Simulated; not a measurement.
**Levels of theory for BaH2 (P6_3/mmc)**

All numbers come from a plane-wave code. The values are computed, non-magnetic, and not measurements.

Structure: BaH2 (P6_3/mmc) from a database of computed structures, at its r2SCAN minimum. It is hexagonal, P6_3/mmc (No. 194); conventional cell a = 4.437 Å, c = 6.003 Å, 17.05 Å³ an atom. Ba has 11 H at 2.56–3.00 Å; H has 5 Ba at 2.56–3.00 Å and 6 H at 2.97 Å; H has 6 Ba at 2.97 Å and 8 H at 2.97–3.00 Å.

```
CELL_PARAMETERS angstrom
4.43652 0.00000 0.00000
-2.21826 3.84214 0.00000
0.00000 0.00000 6.00265
ATOMIC_POSITIONS crystal
Ba 0.66667 0.33333 0.75000
Ba 0.33333 0.66667 0.25000
H 0.33333 0.66667 0.75000
H 0.66667 0.33333 0.25000
H 0.00000 0.00000 0.50000
H 0.00000 0.00000 0.00000
```

Relaxed lattice by functional, symmetry kept:
```json
{"functional": "PBE", "k mesh": "6×6×4", "a (Å)": "4.437", "c (Å)": "6.030", "volume (Å³/atom)": "17.14"}
{"functional": "r2SCAN", "k mesh": "6×6×4", "a (Å)": "4.437", "c (Å)": "6.003", "volume (Å³/atom)": "17.05"}
{"functional": "PBEsol", "k mesh": "6×6×4", "a (Å)": "4.384", "c (Å)": "5.794", "volume (Å³/atom)": "16.07"}
{"functional": "LDA", "k mesh": "6×6×4", "a (Å)": "4.347", "c (Å)": "5.682", "volume (Å³/atom)": "15.50"}
```

Band edges at fixed r2SCAN geometry:
```
       level  k mesh  gap (eV)      kind  edges  least direct gap (eV)       rough cost
         LDA   6×6×4      1.47  indirect  Γ → H                   2.55   7 core-seconds
         PBE   6×6×4      1.80  indirect  Γ → H                   2.83  13 core-seconds
     PBE+SOC   6×6×4      1.79  indirect  Γ → H                   2.80  40 core-seconds
      r2SCAN   6×6×4      2.28  indirect  Γ → H                   3.30  18 core-seconds
       HSE06   6×6×4      2.66  indirect  Γ → H                   3.74  11 core-minutes
    DDH-PBE0   6×6×4      3.03  indirect  Γ → H                   4.10  13 core-minutes
        PBE0   6×6×4      3.34  indirect  Γ → H                   4.42  11 core-minutes
Hartree-Fock   6×6×4      9.18  indirect  Γ → H                  10.37  13 core-minutes
```
PBE: smearing of 0.02 eV; the others have fixed occupations.
Wave cutoffs: 420 eV, 500 eV (r2SCAN).
Costs come from shared machines and give only the order; PBE's includes the band path. The runs had 4 threads of Intel(R) Xeon(R) Processor @ 2.50GHz (Skylake/Cascade Lake), on a shared host.

HSE06 gives an indirect gap of 2.66 eV, from Γ to H; the least direct gap is 3.74 eV at Γ–A (0.50 of the way from Γ). Spin-orbit coupling changes the PBE gap by -0.01 eV, to 1.79 eV.

r2SCAN covers 56 % of the step from PBE to HSE06. Spin-orbit coupling moves the least or the direct gap by up to 0.02 eV, so it can be left out where a tenth of an eV counts. All these functionals give a gap of the same kind, indirect.

r2SCAN (ground state on 6×6×4): ε∞: 4.68 along x and y, 4.24 along z. Born charges, averaged over directions: Ba +2.29, H -1.16 to -1.13 e. PBE (ground state on 6×6×4): The electronic dielectric tensor ε∞ is 5.14 along x and y, 4.64 along z. Born charges, averaged over directions: Ba +2.29, H -1.16 to -1.13 e.

On the PBEsol cell (a = 4.384 Å, c = 5.794 Å), with PBEsol: All optical modes at Γ are real, from 80 to 955 cm⁻¹ without the longitudinal term; this says nothing of other wave vectors. With the long-range field the highest mode reaches 1059 cm⁻¹. The program warns that the force constants, and all that is formed from them, aren't settled on this k mesh. The clamped-ion dielectric constant comes out as 5.63 along x and y, 5.08 along z. With the ions relaxed, ε⁰ is 16.2 along x and y, 27.4 along z. Born charges, averaged over directions: Ba +2.27, H -1.15 to -1.12 e.

Only the levels marked +SOC include spin-orbit coupling.

The meshes of the hybrids are coarse, so their gaps aren't converged to the digits shown.
